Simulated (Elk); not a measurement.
# Cu2O (Cuprite) (Pn-3m) in Elk: settings compared

The runs below take Cu2O (Cuprite) through equation of state, with RPBE+D3, RPBE+D3(BJ), RPBE+D4.

Everything below comes from runs of Elk 11.2.3 (patched build). Logs are shortened: lines on timing, memory, paths and dates and some standing lists are left out, and cuts for length are marked.

**The experiment to reproduce.**

From “Phonons, Nature of Bonding and Their Relation to Anomalous Thermal Expansion Behavior of M2O (M=Au, Ag, Cu)”, 2013, arxiv:1311.4701, for a bulk crystal of Cu2O: bulk modulus 112 GPa.

The runs below are set against these values where they give the same quantity.

### 1 The structure

The structure is cubic, space group Pn-3m (No. 224). Conventional cell: a = 4.260 Å, b = 4.260 Å, c = 4.260 Å, α = 90.00°, β = 90.00°, γ = 90.00°. Cu (site symmetry -3m) is surrounded by 2 O at 1.84 Å. Around O (site symmetry -43m) lie 4 Cu at 1.84 Å.

### 2 Equation of state, RPBE+D3

Input file run.py:

```python
from ase import Atoms
from dftd3.ase import DFTD3
from dftd4.ase import DFTD4
from ase.calculators.elk import ELK, ElkProfile

atoms = Atoms(['Cu', 'Cu', 'Cu', 'Cu', 'O', 'O'],
              cell=[[4.2600000000, 0.0000000000, 0.0000000000],
                    [0.0000000000, 4.2600000000, 0.0000000000],
                    [0.0000000000, 0.0000000000, 4.2600000000]],
              scaled_positions=[[0.7500000000, 0.2500000000, 0.7500000000],
                                [0.7500000000, 0.7500000000, 0.2500000000],
                                [0.2500000000, 0.7500000000, 0.7500000000],
                                [0.2500000000, 0.2500000000, 0.2500000000],
                                [0.5000000000, 0.5000000000, 0.5000000000],
                                [0.0000000000, 0.0000000000, 0.0000000000]],
              pbc=True)
params = {
    'tasks': [[0]],
    'xctype': [100, 117, 130],
    'ngridk': [5, 5, 5],
    'rgkmax': 10.0,
    'gmaxvr': 20.0,
    'lmaxapw': 10,
    'lmaxo': 8,
    'nrmtscf': 1.5,
    'nxlo': 2,
    'lorbcnd': True,
    'nempty': 8,
    'epspot': 1e-06,
    'epsengy': 1e-05,
    'maxscl': 120,
    'stype': 3,
    'swidth': 0.001837466,
    'tforce': True,
}
atoms.calc = ELK(profile=ElkProfile(command="elk", sppath="./"), directory=".", **params)
print("forces (eV/A)")
print(atoms.get_forces().round(5))
print("energy (eV)", atoms.get_potential_energy())
for name, calc in [('D3', DFTD3(method='rpbe', damping='d3zero')), ('D3(BJ)', DFTD3(method='rpbe', damping='d3bj')), ('D4', DFTD4(method='rpbe'))]:
    copy = atoms.copy()
    copy.calc = calc
    print("dispersion", name, "energy (eV)", copy.get_potential_energy())
print("Fermi level (eV)", atoms.calc.get_fermi_level())
```

Potentials or basis: APW+lo converged.

The run is started by

```sh
OMP_NUM_THREADS=8 python run.py
```

standard output:

```text
volume (A^3/atom)  free energy (eV/atom)
12.11171  -30710.603983
12.36940  -30710.623081
12.62710  -30710.637269
12.88480  -30710.647103
13.14249  -30710.652995
```

output_name:

```text
standard output
```

Wall time 38 min (8 threads of Arm Neoverse N1, shared host).

What came out:

```
Equilibrium volume : 13.46 Å³/atom (rough: see the caveat)
Bulk modulus       : 100 GPa (rough)
```

Energy against volume, from the lowest point:
```tsv
volume (Å³/atom)	energy (meV/atom)
12.112	49.01
12.369	29.91
12.627	15.73
12.885	5.89
13.142	0.00
```

Caveat: the minimum lies near or beyond the end of the volumes run; the run has no spin polarisation.

### 3 Equation of state, RPBE+D3(BJ)

run.py is that of step 2.

Potentials or basis: APW+lo converged.

The run is started by

```sh
OMP_NUM_THREADS=8 python run.py
```

standard output:

```text
volume (A^3/atom)  free energy (eV/atom)
12.11171  -30711.617917
12.36940  -30711.604117
12.62710  -30711.586266
12.88480  -30711.564914
13.14249  -30711.540471
```

output_name:

```text
standard output
```

Wall time 38 min (8 threads of Arm Neoverse N1, shared host).

What came out:

```
Equilibrium volume : 11.55 Å³/atom (rough: see the caveat)
Bulk modulus       : 172 GPa (rough)
```

Energy against volume, from the lowest point:
| volume (Å³/atom) | energy (meV/atom) |
| --- | --- |
| 12.112 | 0.00 |
| 12.369 | 13.80 |
| 12.627 | 31.65 |
| 12.885 | 53.00 |
| 13.142 | 77.45 |

Caveat: the minimum lies near or beyond the end of the volumes run; the run has no spin polarisation.

### 4 Equation of state, RPBE+D4

run.py is that of step 3.

The run is started by

```sh
OMP_NUM_THREADS=8 python run.py
```

Wall time 38 min (8 threads of Arm Neoverse N1, shared host).

It converged, with:

| Item | Value |
| --- | --- |
| Equilibrium volume | 12.84 Å³/atom |
| Bulk modulus | 120 GPa |
| Pressure derivative of the bulk modulus | 4.9 (rough: it moves with the points fitted) |

Energy against volume, from the lowest point:
```
volume (Å³/atom)  energy (meV/atom)
          12.112              17.12
          12.369               6.77
          12.627               1.26
          12.885               0.00
          13.142               2.56
```

Caveat: the run has no spin polarisation.

### 5 How close it comes

Step 4. A measured bulk modulus of Cu2O is 112 GPa (quoted in “Phonons, Nature of Bonding and Their Relation to Anomalous Thermal Expansion Behavior of M2O (M=Au, Ag, Cu)”, 2013, arxiv:1311.4701); the calculated 120 GPa misses it by +7.3 %. The fit is for a static lattice scaled at fixed shape and fixed fractional positions.
